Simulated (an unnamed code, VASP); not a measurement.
# Two plane-wave programs on CuCl

The input INCAR:

```
SYSTEM = CuCl
PREC     = Accurate       ! precision mode
ENCUT    = 520            ! plane-wave cutoff, eV
EDIFF    = 1E-6           ! SCF threshold, eV
ISMEAR   = 0              ! smearing method
SIGMA    = 0.03           ! smearing width, eV
LREAL    = .False.        ! projectors in reciprocal space
LASPH    = .True.         ! aspherical terms in the spheres
NELM     = 100            ! most SCF steps
ALGO     = Fast           ! electronic algorithm
ISIF     = 2              ! what is computed and relaxed
LWAVE    = .False.        ! write WAVECAR
LCHARG   = .False.        ! write CHGCAR
GGA      = PS             ! functional
NBANDS   = 16             ! bands
```

KPOINTS

```
Automatic mesh
0
Gamma
  12 12 12
  0 0 0
```

File POSCAR:

```
CuCl
1.0
    0.0000000000      2.3514261600      2.7603698400
    2.3514261600      0.0000000000      2.7603698400
    2.3514261600      2.3514261600      0.0000000000
Cu Cl
1 1
Direct
    0.0000000000      0.0000000000      0.0000000000
    0.5000000000      0.5000000000      0.5000000000
```

Input for the unnamed code:

```yaml
crystal:
  lattice:
    - [0.0, 2.35142616, 2.76036984]
    - [2.35142616, 0.0, 2.76036984]
    - [2.35142616, 2.35142616, 0.0]
  atoms:
    - { symbol: Cu, position: [0.0, 0.0, 0.0] }
    - { symbol: Cl, position: [0.5, 0.5, 0.5] }
basis:
  ecutwfc: 420
kpoints:
  mp_grid: { grid: [12, 12, 12] }
hamiltonian:
  xc: pbesol
scf:
  occupations: { method: gaussian, width: 0.03 }
output:
  forces: true
  stress: true
  eigenvalues: true
```

Change from the starting cell: strain -0.080 along x and y, +0.080 along z, atoms carried along.

Alike in both runs: task single point; functional PBEsol; k mesh 12 × 12 × 12; occupations gaussian, width 0.03 eV; no spin polarisation.

|  | VASP | unnamed code |
| --- | --- | --- |
| version | VASP 6.6.1 | unnamed code |
| potentials or method | VASP PAW PBE potentials, release 64 (Cu, Cl) | scalar-relativistic, plane waves, PAW |
| plane-wave cutoff (eV) | 520 | 420 |
| valence electrons in the cell | 18 | 26 |

The unnamed code gave:

| Item | Value |
| --- | --- |
| gap on the k mesh at the Fermi level (eV) | 0.05 |
| least direct gap on the mesh (eV) | 1.79 |
| pressure (GPa) | 5.9 |
| largest component of the traceless stress (GPa) | 5.29 |

**Question.** Estimate VASP's values.

**Answer.** gap on the k mesh at the Fermi level (eV): 0.07; least direct gap on the mesh (eV): 1.80; pressure (GPa): 6.2; largest component of the traceless stress (GPa): 5.50.

The functional is the same, so the differences come from potentials, cutoffs and numerics. The two sets of potentials don't hold the same shells in valence.

Caveats: the PAW data sets were made with another functional, which shifts forces and pressure a little (VASP). A k mesh can miss the band edges.
